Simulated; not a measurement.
## ScAs: pressure against volume scale

Periodic Kohn-Sham DFT of a crystal at fixed atoms, scaled to volume_scale times the given cell; pressure positive in compression, energy less spherical unpolarised free atoms, largest_vzz the field gradient of largest size among the nuclei. The results are calculated, by an electronic-structure code.

The cell before it is scaled or strained (space group Fm-3m, No. 225):
```
CELL_PARAMETERS angstrom
0.00000 2.74350 2.74350
2.74350 0.00000 2.74350
2.74350 2.74350 0.00000
ATOMIC_POSITIONS crystal
Sc 0.00000 0.00000 0.00000
As 0.50000 0.50000 0.50000
```

Settings of every row: method frozen-core PAW; functional PBE; relativity scalar; k mesh 10x10x10; filling fermi-dirac; smearing width 0.03 eV; wave cutoff 420 eV; paw set soft_2.

Atom start moment: 0 on all atoms.

```
row  volume scale  V (Å³/atom)  pressure (GPa)
  1        0.9405       19.421           5.678
  2          0.97        20.03               ?
  3             1        20.65          -0.164
  4          1.03       21.269          -2.518
  5          1.06       21.889          -4.545
```

Question: what pressure should row 2 give?

Worked fit of pressure. Take u = (V_r/V)^(2/3) − 1 with V_r = 20.959 Å³ an atom, which is twice the finite (Eulerian) strain; such expansions in the strain, on which the Birch-Murnaghan equation of state is built, carry the rest volume and the bulk modulus. The shown rows have u = 0.05212, 0.00995, -0.00974, -0.02853. Least squares give pressure = −1.3833 + 119.539 × u + 305.85 × u² GPa; a straight line predicts inner rows, each left out in turn, worse (root mean square 0.3 against 0.0012 GPa). The rows lie off it by 0.000, 0.000, 0.001, 0.000. The pressure vanishes at u = 0.0112, or V = 20.61 Å³ an atom, and there the bulk modulus at fixed shape and fractions is B = −V dP/dV = (2/3)(1 + u) dP/du = 85.2 GPa. The withheld row has u = 0.03069, so the fit gives −1.3833 + 119.539 × (0.03069) + 305.85 × (0.03069)² = 2.573 GPa.

The calculation gave 2.565 GPa. The fit lies 0.008 GPa (0.078 % of the column's range) above it; its largest miss of a shown row is 0.001 GPa.

Timing: 5 timed runs behind this (inputs of 2 atoms) took 3.4 to 15 s of wall time each (median 4.1 s), on one thread (processor not recorded). Launch command: `dft run input.yaml --threads 1 --pin off --max-ram 2048MiB --backend cpu --events-out ev --progress --plain --runs-dir out`. The program was a development build.
